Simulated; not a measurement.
ScPd$_{3}$, DFT, PBEsol, all-electron LAPW, scalar-relativistic, run on 1 thread of Arm Neoverse V1 on a shared host.

The geometry is COD entry 1523568, unchecked; take it as a test cell. The listed cell was then made from it by scaling, straining or moving an atom.

Command: `dft run input.yaml --threads 1 --pin off --max-ram 4096MiB --backend cpu --events-out ev --progress --plain --runs-dir out`

```yaml
crystal:
  lattice:
    - [3.969, 0.0, 0.0]
    - [0.0, 3.969, 0.0]
    - [0.0, 0.0, 4.00869]
  atoms:
    - { symbol: Sc, position: [0.0, 0.0, 0.0] }
    - { symbol: Pd, position: [0.0, 0.5, 0.5] }
    - { symbol: Pd, position: [0.5, 0.0, 0.5] }
    - { symbol: Pd, position: [0.5, 0.5, 0.0] }
kpoints:
  mp_grid: { grid: [8, 8, 8] }
  band_path:
    path:
      - [0.0, 0.0, 0.0]
      - [0.0, 0.5, 0.0]
      - [0.5, 0.5, 0.0]
      - [0.0, 0.0, 0.0]
      - [0.0, 0.0, 0.5]
      - [0.0, 0.5, 0.5]
      - [0.5, 0.5, 0.5]
      - [0.0, 0.0, 0.5]
      - [0.0, 0.5, 0.0]
    npoints: 5
scf:
  occupations: { method: fermi_dirac, width: 0.05 }
hamiltonian:
  xc: pbesol
  pseudopotentials: { kind: all_electron, lapw: { basis_error: 0.001 } }
output:
  forces: true
  stress: true
  eigenvalues: true
```

**Question.** How large is the problem that the program sets up?

**Answer.** 75 irreducible k-points, 595 plane waves at Γ, 57 bands.

**Question.** Estimate the wall time and the peak memory.

**Answer.** 2.8 min of wall time for 13 SCF iterations, with a peak of 0.83 GiB. Times on shared machines scatter by tens of per cent.
